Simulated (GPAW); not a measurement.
# TlBiTe2 (R-3m) in GPAW: reference runs

How does TlBiTe2 come out in PBEsol? The cell is run as given.

Program: GPAW 26.7.0. These are calculated values, not measurements. Logs are shortened: lines on timing, memory, paths and dates and some standing lists are left out, and cuts for length are marked. The log counts tension as positive stress, the text compression.

## Step 1: Starting point

The structure is trigonal, space group R-3m (No. 166). The conventional cell has a = 4.527 Å, b = 4.527 Å, c = 23.118 Å, α = 90.00°, β = 90.00°, γ = 120.00°. Bi (site symmetry -3m) has 6 Te at 3.25 Å as nearest neighbours. Tl (site symmetry -3m) has 6 Te at 3.25 Å as nearest neighbours. Around Te (site symmetry 3m) lie 3 Bi at 3.25 Å and 3 Tl at 3.25 Å.

## Step 2: Single point, PBEsol

Contents of run.py:

```python
from ase import Atoms
from ase.dft.bandgap import bandgap
from ase.io import write
from ase.units import Bohr, GPa
from gpaw import GPAW, PW, setup_paths
from gpaw.elf import elf_from_dft_calculation

setup_paths.insert(0, '.')

atoms = Atoms(['Bi', 'Tl', 'Te', 'Te'],
              cell=[[2.2633308437, 1.3067346719, 7.7058774315],
                    [-2.2633308437, 1.3067346719, 7.7058774315],
                    [0.0, -2.6134693437, 7.7058774315]],
              scaled_positions=[[0.5, 0.5, 0.5],
                                [0.0, 0.0, 0.0],
                                [0.25, 0.25, 0.25],
                                [0.75, 0.75, 0.75]],
              pbc=True)

calc = GPAW(mode=PW(600),
            xc='PBEsol',
            kpts={'size': (7, 7, 7), 'gamma': True},
            occupations={'name': 'fermi-dirac', 'width': 0.05},
            nbands=33,
            convergence={'density': 1e-05, 'energy': 1e-05},
            maxiter=150,
            txt='gpaw.txt')
atoms.calc = calc
energy = atoms.get_potential_energy()
forces = atoms.get_forces()
stress = atoms.get_stress()
calc.write('gs.gpw')
write('result.traj', atoms)
print(f'Energy: {energy:.6f} eV')
print('Forces (eV/A):')
print(forces.round(4))
print('Stress (GPa):', (stress / GPa).round(3))
print('Fermi level:', round(calc.get_fermi_level(), 4), 'eV')
print(f'Gap: {bandgap(calc)[0]:.4f} eV, direct: {bandgap(calc, direct=True)[0]:.4f} eV')

# fields on the real-space grid
write('density.cube', atoms, data=calc.get_pseudo_density() * Bohr**3)
write('potential.cube', atoms, data=calc.get_electrostatic_potential())
write('elf.cube', atoms, data=elf_from_dft_calculation(calc).data)
```

Potentials or basis: PAW data sets generated in the run's folder for this functional, pw.

Run with:

```sh
$ gpaw-setup -f PBEsol Bi Te Tl
$ OMP_NUM_THREADS=1 python run.py
```

gpaw.txt:

```text
__  _  _
 | _ |_)|_||  |
 |__||  | ||/\| - 26.7.0

Input parameters:
  mode=PW(ecut=600.0),
  convergence={'density': 1e-05, 'energy': 1e-05},
  kpts=MonkhorstPack(size=(7, 7, 7), gamma=True),
  maxiter=150,
  nbands=33,
  occupations=Occupations(name='fermi-dirac', width=0.05),
  xc=XC(name='PBEsol')

Diagonalizing LCAO Hamiltonian
Converting LCAO to pw mode

       Te

       Bi

       Te

       Tl

Atoms  # Å, Bohr magnetons
|   | symbol |         x |        y |         z |    initial magnetic moments |
|---|--------|-----------|----------|-----------|-----------------------------|
| 0 |     Bi |  0.000000 | 0.000000 | 11.558816 | ( 0.0000,  0.0000,  0.0000) |
| 1 |     Tl |  0.000000 | 0.000000 |  0.000000 | ( 0.0000,  0.0000,  0.0000) |
| 2 |     Te |  0.000000 | 0.000000 |  5.779408 | ( 0.0000,  0.0000,  0.0000) |
| 3 |     Te | -0.000000 | 0.000000 | 17.338224 | ( 0.0000,  0.0000,  0.0000) |

Unit cell  # Å
| periodic |         x |         y |        z |  lengths |    angles |
|----------|-----------|-----------|----------|----------|-----------|
|      yes |  2.263331 |  1.306735 | 7.705877 | 8.137000 | 32.300000 |
|      yes | -2.263331 |  1.306735 | 7.705877 | 8.137000 | 32.300000 |
|      yes |  0.000000 | -2.613469 | 7.705877 | 8.137000 | 32.300000 |

Number of symmetries: 12
Symmetry operations  # r_c * U_cc + t_c -> r_c
|    | kind |            matrix            |
|----|------|------------------------------|
|  0 |  E   |  1, 0, 0,  0, 1, 0,  0, 0, 1 |
|  1 |  σ   |  1, 0, 0,  0, 0, 1,  0, 1, 0 |
|  2 |  σ   |  0, 1, 0,  1, 0, 0,  0, 0, 1 |
|  3 |  C3  |  0, 1, 0,  0, 0, 1,  1, 0, 0 |
|  4 |  C3  |  0, 0, 1,  1, 0, 0,  0, 1, 0 |
|  5 |  σ   |  0, 0, 1,  0, 1, 0,  1, 0, 0 |
|  6 |  C2  |  0, 0,-1,  0,-1, 0, -1, 0, 0 |
|  7 |  S6  |  0, 0,-1, -1, 0, 0,  0,-1, 0 |
|  8 |  S6  |  0,-1, 0,  0, 0,-1, -1, 0, 0 |
|  9 |  C2  |  0,-1, 0, -1, 0, 0,  0, 0,-1 |
| 10 |  C2  | -1, 0, 0,  0, 0,-1,  0,-1, 0 |
| 11 |  i   | -1, 0, 0,  0,-1, 0,  0, 0,-1 |

BZ-sampling:
  Number of BZ points: 343
  Number of IBZ points: 44

  Monkhorst-Pack size: [7, 7, 7]
  Monkhorst-Pack shift: [0, 0, 0]

K-points  # in reciprocal-cell coordinates
|     |                                coordinates |     weight |
|-----|--------------------------------------------|------------|
|   0 | (  0.00000000,   0.00000000,   0.00000000) | 0.00291545 |
|   1 | (  0.14285714,   0.00000000,  -0.14285714) | 0.01749271 |
|   2 | (  0.14285714,   0.00000000,   0.00000000) | 0.01749271 |
|   3 | (  0.14285714,   0.14285714,  -0.14285714) | 0.01749271 |
|   4 | (  0.14285714,   0.14285714,   0.00000000) | 0.01749271 |
|   5 | (  0.14285714,   0.14285714,   0.14285714) | 0.00583090 |
|   6 | (  0.28571429,  -0.14285714,  -0.14285714) | 0.01749271 |
|   7 | (  0.28571429,   0.00000000,  -0.28571429) | 0.01749271 |
|   8 | (  0.28571429,   0.00000000,  -0.14285714) | 0.03498542 |
|   9 | (  0.28571429,   0.00000000,   0.00000000) | 0.01749271 |
| ... |                                            |            |
|  43 | (  0.42857143,   0.42857143,   0.42857143) | 0.00583090 |

Plane wave coefficients: 4589
Cutoff: 600.0 eV

Spin-components: 1 (collinear spins)
Bands:           33
Projectors:      22
Spin-degeneracy: 2
Datatype:        complex128

Parallelization:
  kpt:    1
  domain: 1
  band:   1

Density:
  Valence electrons: 40.0
  Components: 1
  Grid points: [48 48 48]
  Charge: 0.0  # |e|

Potential:
  Grid points: [48 48 48]

species:
  Bi:
    name:    Bismuth
    Z:       83.0
    valence: 15
    core:    68
    charge:  0.0  # [|e|]
    compensation charges:
      type: gauss
      rc: 0.38  # [Å]
      lmax: 2
    cutoffs:
      filter: 2.23  # [Å]
      core: 2.33  # [Å]
    projectors
    | kind |    occ | energy [eV] | rcut [Å] |
    |------|--------|-------------|----------|
    |   6s |  2.000 |     -14.443 |    1.286 |
    |   6p |  3.000 |      -4.606 |    1.275 |
    |   5d | 10.000 |     -27.097 |    1.349 |
    |    s |        |      12.769 |    1.286 |
    |    p |        |      22.605 |    1.275 |
    |    d |        |       0.114 |    1.349 |

    Using partial waves for Bi as LCAO basis

  Tl:
    name:    Thallium
    Z:       81.0
    valence: 13
    core:    68
    charge:  0.0  # [|e|]
    compensation charges:
      type: gauss
      rc: 0.38  # [Å]
      lmax: 2
    cutoffs:
      filter: 2.11  # [Å]
      core: 2.55  # [Å]
    projectors
    | kind |    occ | energy [eV] | rcut [Å] |
    |------|--------|-------------|----------|
    |   6s |  2.000 |      -9.544 |    1.212 |
    |   6p |  1.000 |      -2.370 |    1.270 |
    |   5d | 10.000 |     -15.510 |    1.191 |
    |    s |        |      17.668 |    1.212 |
    |    p |        |      24.841 |    1.270 |
    |    d |        |      11.702 |    1.191 |

    Using partial waves for Tl as LCAO basis

  Te:
    name:    Tellurium
    Z:       52.0
    valence: 6
    core:    46
    charge:  0.0  # [|e|]
    compensation charges:
      type: gauss
      rc: 0.36  # [Å]
      lmax: 2
    cutoffs:
      filter: 2.09  # [Å]
      core: 3.17  # [Å]
    projectors
    | kind |    occ | energy [eV] | rcut [Å] |
    |------|--------|-------------|----------|
    |   5s |  2.000 |     -15.132 |    1.180 |
    |   5p |  4.000 |      -5.970 |    1.196 |
    |    s |        |      12.080 |    1.180 |
    |    p |        |      21.241 |    1.196 |
    |    d |        |       0.000 |    1.238 |

    Using partial waves for Te as LCAO basis

Reference energy: -1504014.211572  # eV

eigensolver:
  PPCG
  Converge bands: occupied
  niter=2

density mixing:
  MSR1-Mixer
  Pratt-step length: 0.05
  Maximum mixing coefficient: 0.75
  Old densities: 10
  SVD Regularization: 0.005
  Good broyden scale: 1.0
  Trust region scale: 1.0
  Backstep threshold: 4.0
  History deletion threshold: 6.0
  Fourier metric: weight=20.0, sigma=0.015

occupation numbers:
  Fermi-Dirac:
    width: 0.0500  # eV

poisson solver:
  ecut: 4800.0  # eV

xc functional:
  name: PBEsol with 2 nearest neighbor stencil

convergence criteria:
- Maximum integral of absolute [dens]ity change: 1e-05 electrons / valence electron
- Maximum [total energy] change in last 3 cyles: 1e-05 eV / valence electron
- Maximum integral of absolute [eigenst]ate change: 4e-08 eV^2 / valence electron
maximum number of iterations: 150

SCF iterations
|iter     | |      energy | eigst |  dens |
|---------|-|-------------|-------|-------|
|iter:   1| |  -16.355657 | -0.31 |       |
|iter:   2| |  -16.292691 | -2.31 | -1.38 |
|iter:   3| |  -16.134794 | -2.63 | -1.43 |
|iter:   4| |  -16.129132 | -3.73 | -1.83 |
|iter:   5| |  -16.131009 | -4.01 | -2.22 |
|iter:   6| |  -16.129868 | -4.83 | -2.60 |
|iter:   7| |  -16.129904 | -5.70 | -3.47 |
|iter:   8| |  -16.129914c| -6.23 | -3.89 |
|iter:   9| |  -16.129914c| -7.59c| -4.66 |
|iter:  10| |  -16.129914c| -7.71c| -5.05c|

Converged in 10 steps
Energy contributions relative to reference atoms: (reference = -1504014.211572)

Energy contributions:
  Kinetic:          28.911610
  Coulomb:         -29.341093
  Zero:             -1.130572
  External:          0.000000
  Xc:              -14.569516
  Entropy:          -0.000687
  Spinorbit:         0.000000
  ----------------------------
  Free energy:     -16.130258
  Extrapolated:    -16.129914

dipole moment: (-0.000000, -0.000000, -95.874911)  # |e|*Ang

Fermi level: 5.747
Eigenvalues  # (at kpt = [0.000, 0.000, 0.000])
| band index |      eig [eV] | occ [0-2] |
|------------|---------------|-----------|
|          0 |       -17.906 |     2.000 |
|        ... |               |           |
|         12 |        -4.065 |     2.000 |
|         13 |         0.401 |     2.000 |
|         14 |         3.479 |     2.000 |
|         15 |         3.771 |     2.000 |
|         16 |         3.771 |     2.000 |
|         17 |         4.458 |     2.000 |
|         18 |         4.458 |     2.000 |
|         19 |         5.620 |     1.853 |
|         20 |         5.849 |     0.230 |
|         21 |         6.209 |     0.000 |
|         22 |         6.209 |     0.000 |
|         23 |         9.510 |     0.000 |
|         24 |         9.827 |     0.000 |
|         25 |         9.827 |     0.000 |
|         26 |        10.713 |     0.000 |
|         27 |        11.152 |     0.000 |
|        ... |               |           |
|         32 |        13.416 |     0.000 |

Gap: 0.229 eV
Transition (v -> c):
  (s=0, k=0, n=19, [0.00, 0.00, 0.00]) -> (s=0, k=0, n=20, [0.00, 0.00, 0.00])
No difference between direct/indirect transitions

Forces  # eV/Ang
|        x |        y |        z |
|----------|----------|----------|
|  0.00000 |  0.00000 |  0.00000 |  # Bi   0
|  0.00000 |  0.00000 |  0.00000 |  # Tl   1
| -0.00000 | -0.00000 | -0.77776 |  # Te   2
|  0.00000 |  0.00000 |  0.77776 |  # Te   3

Stress tensor  # eV/Ang^3
|        x |         y |         z |
|----------|-----------|-----------|
| 0.010429 |  0.000000 |  0.000000 |
| 0.000000 |  0.010429 | -0.000000 |
| 0.000000 | -0.000000 |  0.016712 |

# Writing to gs.gpw (mode='')
```

stdout:

```text
<dir> UserWarning: The angles between your unit-cell vectors are 32.3, 32.3 and 32.3 degrees.  Results may be wrong!  Please Niggli-reduce your unit-cell so that the angles are closer to 90 degrees:

  from ase.build import niggli_reduce
  niggli_reduce(atoms)

  warnings.warn(
Energy: -16.129914 eV
Forces (eV/A):
[[ 0.      0.      0.    ]
 [ 0.      0.      0.    ]
 [-0.     -0.     -0.7778]
 [ 0.      0.      0.7778]]
Stress (GPa): [ 1.671  1.671  2.677 -0.     0.     0.   ]
Fermi level: 5.7466 eV
Gap: 0.2288 eV, direct: 0.2288 eV
```

Run time: 5.7 min. Hardware: 1 thread of Arm Neoverse V2, shared host; peak memory 0.45 GiB.

What came out:

```yaml
Free_energy: -16.1303 eV
Pressure: -2.0 GPa
Largest_force: 0.778 eV/Å
Band_gap_on_the_k_mesh: 0.23 eV, direct
```

Forces in eV/Å, atoms in the order of the input:
```
Bi   0.000  0.000  0.000
Tl   0.000  0.000  0.000
Te   0.000  0.000 -0.778
Te   0.000  0.000  0.778
```

Stress tensor (GPa, compression positive):
```
-1.67  0.00  0.00
 0.00 -1.67  0.00
 0.00  0.00 -2.68
```

Levels at points of the mesh, in eV from the valence-band top:
```csv
k point,band 17,band 18,band 19,band 20,band 21,band 22,band 23,band 24
"(0.00, 0.00, 0.00)",-1.85,-1.16,-1.16,0.00,0.23,0.59,0.59,3.89
```

Caveat: spin-orbit coupling is left out, which as a rule narrows the gap of such compounds by several tenths of an eV; an odd mesh through Γ misses points on the zone boundary, where band edges often lie; the cell's inner coordinates are idealised or old, which leaves forces on the atoms; the program warned that so skewed a cell can give wrong results.
